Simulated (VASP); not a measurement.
Write the native input for VASP 6.6.1 that does the following.

```
Task                   : work function
Functional             : PBE
Potentials or basis    : VASP PAW PBE potentials, release 64 (Cs_sv, I)
Cutoff                 : 520 eV
k mesh                 : 5 × 5 × 1
Occupations            : gaussian, width 0.05 eV
Spin                   : no spin polarisation
Dipole correction      : yes
Further INCAR settings : ALGO = Normal; EDIFF = 1e-07
```

The structure of CsI lies in POSCAR:

```
CsI
1.0
    5.4913686400      0.0000000000      0.0000000000
    0.0000000000      5.5254198900      0.0000000000
    0.0000000000      0.0000000000     30.6661066800
Cs I
5 5
Direct
    0.2418158700      0.5000000000      0.2445696833
    0.7581841300      0.0000000000      0.3722848417
    0.2418158700      0.5000000000      0.5000000000
    0.7581841300      0.0000000000      0.6277151583
    0.2418158700      0.5000000000      0.7554303167
    0.7376537500      0.0000000000      0.2445696833
    0.2623462500      0.5000000000      0.3722848417
    0.7376537500      0.0000000000      0.5000000000
    0.2623462500      0.5000000000      0.6277151583
    0.7376537500      0.0000000000      0.7554303167
```

The cell isn't the ideal one: the (0 1 0) slab of CsI, cut from the database cell, not relaxed.

One way to write it, as run:

INCAR

```
ALGO = Normal
DIPOL = 0.5 0.5 0.500
EDIFF = 1E-7
ENCUT = 520
GGA = PE
IDIPOL = 3
ISIF = 2
ISMEAR = 0
LASPH = True
LCHARG = True
LDIPOL = True
LELF = True
LREAL = False
LVACPOTAV = True
LVHAR = True
LWAVE = False
NELM = 80
PREC = Accurate
SIGMA = 0.05
```

KPOINTS

```
k-points
0
Gamma
  5 5 1
```

Potentials or basis: VASP PAW PBE potentials, release 64 (Cs_sv, I).

Command:

```sh
$ cat potpaw_PBE.64/Cs_sv/POTCAR potpaw_PBE.64/I/POTCAR > POTCAR
$ mpirun -np 1 vasp_std > vasp.out
```

It gave:

```
Largest force                          : 0.038 eV/Å
Band gap on the k mesh                 : 3.87 eV, direct
Ionisation potential of the upper face : 5.36 eV
```

Caveat: spin-orbit coupling is left out, which moves the levels of the heavy elements.

It took 16 min on 1 thread of Intel(R) Xeon(R) Platinum 8488C (Sapphire Rapids) (shared host), peak memory 0.96 GiB.
